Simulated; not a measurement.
**Run, VPbO3**

The input, for the program (plane waves, PAW):

```yaml
crystal:
  lattice:
    - [3.778283, 0.0, 0.0]
    - [0.0, 3.778283, 0.0]
    - [0.0, 0.0, 4.662493]
  atoms:
    - { symbol: Pb, position: [0.0, 0.0, 0.0] }
    - { symbol: V, position: [0.5, 0.5, 0.5674] }
    - { symbol: O, position: [0.5, 0.5, 0.2102] }
    - { symbol: O, position: [0.5, 0.0, 0.6915] }
    - { symbol: O, position: [0.0, 0.5, 0.6915] }
  symmetry: { tolerance: 0.0003 }
kpoints:
  mp_grid: { grid: [9, 9, 7], shift: [0, 0, 0] }
  band_path:
    path:
      - [0.0, 0.0, 0.0]
      - [0.0, 0.5, 0.0]
      - [0.5, 0.5, 0.0]
      - [0.0, 0.0, 0.0]
      - [0.0, 0.0, 0.5]
      - [0.0, 0.5, 0.5]
      - [0.5, 0.5, 0.5]
      - [0.0, 0.0, 0.5]
      - [0.0, 0.5, 0.0]
      - [0.0, 0.5, 0.5]
      - [0.5, 0.5, 0.0]
    npoints: 6
magnetization:
  spin_polarized: false
scf:
  occupations: { method: fermi_dirac }
  lower_state_search: "off"
  max_iter: 200
hamiltonian:
  pseudopotentials: { kind: paw }
  xc: pbe
basis:
  ecutwfc: 420
  fft_grid_basis: typed
output:
  forces: true
  stress: true
  eigenvalues: true
  bader: true
  populations: true
  elf: true
  write_potential: true
  volumetric_format: npy
  dos:
    e_range: [-12, 8]
    de: 0.05
    projected: { site_lists: { O: [O], Pb: [Pb], V: [V] } }
checkpoint:
  read: saved_state
```

The saved state is an earlier solution for the same cell, perhaps on another mesh. 

Excerpt of what it printed:

```
SCF iter   1: F=—  Δρ=1.44e-3  dr2=1.19e-3
SCF iter   2: F=—  Δρ=8.98e-4  dr2=3.47e-4
SCF iter   3: F=—  Δρ=2.59e-4  dr2=5.32e-5
SCF iter   4: F=—  Δρ=9.53e-5  dr2=7.72e-6
SCF iter   5: F=—  Δρ=3.33e-5  dr2=6.45e-7
SCF iter   6: F=-16522.8764 eV  Δρ=6.11e-6  dr2=2.64e-8
Free energy (F): -16522.8764 eV
Harris-Foulkes:  -16522.8764 eV  (|F-HF|=1.05e-8)
Internal energy: -16522.7531 eV  (E = F + TS)
E sigma→0 (E₀):  -16522.8147 eV
Entropy (-TS):   -0.1232 eV (-24.648 meV/atom)
Fermi energy:    11.6099 eV
--- Per-component energies (eV) ---
  E_band       = -252.7519
  E_kinetic    = 1149.1579
  E_local      = -3300.0686  (includes V_loc(G=0)·N_el)
  E_nonlocal   = 446.8462
  E_hartree    = 1332.3759
  E_xc         = -573.2891
  E_vxc        = -580.9567  (∫ρ·V_xc dr)
  E_paw        = -11988.4348  (= ΣΔE_a)
  E_vpaw       = -632.4881  (= ΣTr[D̂ρ^β])
  E_aug_tail   = 0.0077  (compensation charges beyond the density's cutoff)
  E_ewald      = -3589.3483
  E_smearing   = -0.1232  (= −TS)
--- Stress (GPa, compression-positive) ---
        4.4769       0.0000       0.0000
        0.0000       4.4769       0.0000
        0.0000       0.0000       5.6635
  P = ⅓ Tr σ = 4.8724 GPa (48.724 kbar)
--- Löwdin populations: 5 sites ---
  site symbol       q [e]
     0     Pb     13.0731
     1      V     11.7119
     2      O      6.5684
     3      O      6.7403
     4      O      6.7403
  spilling = 0.0037 (of n_electrons = 45.0000)
--- Bader charges: 5 sites ---
  site symbol  charge [e]  shift [e]
     0     Pb      1.3721     0.0005
     1      V      1.9985     0.0050
     2      O     -1.0139     0.0041
     3      O     -1.1783     0.0002
     4      O     -1.1783     0.0002
```

Absolute energies hang on the potentials; compare differences alone.

Origin: a database entry at a rescaled volume. Caveats: no spin polarisation, so a magnetic state may lie lower.

The run behind this (5 atoms in its input) took 60 s of wall time on one thread (processor not recorded). The program was a development build.
